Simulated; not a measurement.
Set up this calculation, as the native input.

```yaml
Task: relaxation of cell and atoms
Functional: revPBE
Potentials_or_basis: all-electron LAPW, scalar-relativistic
Basis_error_allowed: 0.001 eV/atom
k_mesh: 10 × 10 × 10
Occupations: fermi-dirac, width 0.05 eV
Spin: no spin polarisation
```

The system is LuN.

```
Lu N
1.0
     0.00000    2.38300    2.38300
     2.38300    0.00000    2.38300
     2.38300    2.38300    0.00000
Lu N
1 1
Cartesian
  0.0000 0.0000 0.0000
  2.3830 2.3830 2.3830
```

These files were run (other wordings do the same):

input.yaml

```yaml
crystal:
  lattice:
    - [0.0, 2.383, 2.383]
    - [2.383, 0.0, 2.383]
    - [2.383, 2.383, 0.0]
  atoms:
    - { symbol: Lu, position: [0.0, 0.0, 0.0] }
    - { symbol: "N", position: [0.5, 0.5, 0.5] }
kpoints:
  mp_grid: { grid: [10, 10, 10] }
scf:
  occupations: { method: fermi_dirac, width: 0.05 }
hamiltonian:
  xc: revpbe
  pseudopotentials: { kind: all_electron, lapw: { basis_error: 0.001 } }
output:
  forces: true
  stress: true
relax:
  f_tol: 0.01
  max_steps: 60
  cell: {}
```

Potentials or basis: all-electron LAPW, scalar-relativistic.

Launch:

```bash
$ dft run input.yaml --threads 1 --pin off --max-ram 3072MiB --backend cpu --events-out ev --progress --plain --runs-dir out
```

Results of the run:

```
Relaxed volume                         : 13.75 Å³/atom
Relaxed cell                           : a = 3.388 Å, b = 3.388 Å, c = 3.388 Å, α = 60.00°, β = 60.00°, γ = 60.00°
Space group after relaxing (to 0.05 Å) : Fm-3m (No. 225)
Energy gained by relaxing              : 1.8 meV/atom
Ionic steps                            : 4
Pressure after relaxing                : 0.0 GPa
```

Wall time 40 s on 1 thread of Arm Neoverse V1 (shared host), peak memory 0.35 GiB.
